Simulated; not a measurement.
## Two states of EuZn

```
Eu Zn
1.0
     3.80489    3.80489    0.00000
     0.00000    3.80489    3.80489
     3.80489    0.00000    3.80489
Eu Zn
2 2
Direct
  0.00000 0.00000 0.00000
  0.50000 0.50000 0.50000
  0.25000 0.25000 0.25000
  0.75000 0.75000 0.75000
```

Single point with PBE. Cutoff 420 eV, PAW datasets, 6×6×6 Γ-centred k mesh, fermi-dirac filling (width 0.1 eV).

State A: Eu1 down, Eu2 up (collinear spin). State B: Eu1 up, Eu2 up (collinear spin).

Q: Compare the two self-consistent states.

A: State B is lower by 2.8 meV an atom at zero smearing.

```csv
state,free energy (meV/atom),largest moment in a small sphere (μB),net moment (μB/cell),gap on mesh (eV),pressure (GPa),largest force (eV/Å)
A,2.9,6.76,0.00,metal,-1.5,0.00
B,0.0,6.79,14.11,metal,-1.5,0.00
```

Origin: a database entry at a rescaled volume. Caveats: f shells without a U or exact exchange are poorly placed.

Of two timed runs behind this (inputs of 4 atoms), the shorter took 29 s of wall time and the longer 2 min, on one thread (processor not recorded). The program was a development build.
